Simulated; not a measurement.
Ionic part of the dielectric constant of TlCl at 22 GPa, mode by mode

Level of theory: DFT PBE+D3(BJ), scalar-relativistic, plane waves, PAW. Settings: 420 eV plane-wave cutoff, Γ-centred 8×8×8 mesh, fixed occupations. No spin polarisation. Phonons by linear response, acoustic sum rule imposed.

The structure is cubic, space group Fm-3m (No. 225). The conventional cell has a = 5.626 Å, b = 5.626 Å, c = 5.626 Å, α = 90.00°, β = 90.00°, γ = 90.00°. Around Tl (site symmetry m-3m) lie 6 Cl at 2.81 Å. Cl (site symmetry m-3m) has 6 Tl at 2.81 Å as nearest neighbours.

Spin–orbit coupling is left out, which matters for heavy elements. Other phases may be more stable at this pressure. The run warned that the force constants aren't converged on this k mesh, so the frequencies and all that is formed from them are rough. The bands were filled as in an insulator; under compression the gap may have closed between mesh points.

The primitive cell has V = 44.51 Å³ and ε∞,xx = 11.459. Each polar mode adds Δε = (4.92064×10⁷/V)·S/ν² along x, with S its oscillator strength in e²/amu, ν in cm⁻¹ and V in Å³.

Task: From these modes, find each Δε and ε0,xx.
```
ν (cm⁻¹) S_xx (e²/amu)
   187.6         0.1484
```

Result:
```csv
ν (cm⁻¹),Δε
187.6,4.66
```

The sum is 4.661, so ε0,xx = 16.12; the run's tensor has 16.12.

Task: Where do the longitudinal modes lie for a wave vector along x?

Result: At 223 cm⁻¹. The Lyddane–Sachs–Teller product Π(ν_LO/ν_TO)² = 1.41 matches ε0/ε∞ = 1.41.

This rock-salt form isn't the usual stable structure of the compound at low pressure.

The PBE+D3(BJ) phonon run behind this took 26 s of wall time on one thread (processor not recorded). The program was a development build.
